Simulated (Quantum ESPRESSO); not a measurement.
Write the native input for Quantum ESPRESSO 7.5 that does the following.

* Task: single point
* Functional: PBE
* Potentials or basis: SSSP 1.3 efficiency PBE
* Cutoff: 816 eV
* Density cutoff: 6531 eV
* k mesh: 7 × 7 × 4
* Occupations: fermi-dirac, width 0.05 eV
* Spin: no spin polarisation
* Mixing beta: 0.5
* Most SCF iterations: 120
* SCF threshold: 8e-10 Ry

Crystal: Cd2SeS.

```
CELL_PARAMETERS angstrom
4.29765 0.00000 0.00000
-2.14883 3.72188 0.00000
0.00000 0.00000 7.00787
ATOMIC_POSITIONS crystal
Cd 0.33333 0.66667 0.00964
Cd 0.00000 0.00000 0.49023
Se 0.33333 0.66667 0.62575
S 0.00000 0.00000 0.12238
```

The cell comes from a database or a generator and needn't be the stable form of this composition.

These files were run (other wordings do the same):

pw.in

```
&CONTROL
  calculation = 'scf'
  prefix = 'pwscf'
  outdir = './tmp'
  pseudo_dir = './pseudo'
  tprnfor = .true.
  tstress = .true.
  disk_io = 'low'
/
&SYSTEM
  ibrav = 0
  celldm(1) = 8
  nat = 4
  ntyp = 3
  ecutwfc = 60
  ecutrho = 480
  nbnd = 26
  occupations = 'smearing'
  smearing = 'fd'
  degauss = 0.00367493
/
&ELECTRONS
  conv_thr = 8d-10
  electron_maxstep = 120
  mixing_beta = 0.5
/
ATOMIC_SPECIES
Cd   112.4140 Cd.pbe-dn-rrkjus_psl.0.3.1.UPF
Se    78.9710 Se_pbe_v1.uspp.F.UPF
S     32.0600 s_pbe_v1.4.uspp.F.UPF
CELL_PARAMETERS alat
  1.0151732536267   0.0000000000000   0.0000000000000
 -0.5075866268252   0.8791658268997   0.0000000000000
  0.0000000000000   0.0000000000000   1.6553700857936
ATOMIC_POSITIONS crystal
Cd     0.3333333333    0.6666666667    0.0096440000
Cd     0.0000000000    0.0000000000    0.4902270000
Se     0.3333333333    0.6666666667    0.6257460000
S      0.0000000000    0.0000000000    0.1223820000
K_POINTS automatic
7 7 4 0 0 0
```

pp_density.in

```
&INPUTPP
  prefix = 'pwscf'
  outdir = './tmp'
  filplot = 'density.dat'
  plot_num = 0
/
&PLOT
  nfile = 1
  filepp(1) = 'density.dat'
  iflag = 3
  output_format = 6
  fileout = 'density.cube'
/
```

pp_potential.in

```
&INPUTPP
  prefix = 'pwscf'
  outdir = './tmp'
  filplot = 'potential.dat'
  plot_num = 11
/
&PLOT
  nfile = 1
  filepp(1) = 'potential.dat'
  iflag = 3
  output_format = 6
  fileout = 'potential.cube'
/
```

Potentials or basis: SSSP 1.3 efficiency PBE.

Command:

```sh
$ OMP_NUM_THREADS=1 mpirun -n 2 pw.x -nk 2 -in pw.in > pw.out
$ OMP_NUM_THREADS=1 mpirun -n 1 pp.x -in pp_density.in > pp_density.out
$ OMP_NUM_THREADS=1 mpirun -n 1 pp.x -in pp_potential.in > pp_potential.out
```

It gave:

```yaml
Pressure: -0.3 GPa
Largest_force: 0.040 eV/Å
Band_gap_on_the_k_mesh: 0.66 eV, direct
```

Run time: 98 s on 2 MPI ranks on Arm Neoverse V1, with other jobs on the host, peak memory 0.7 GiB a rank.
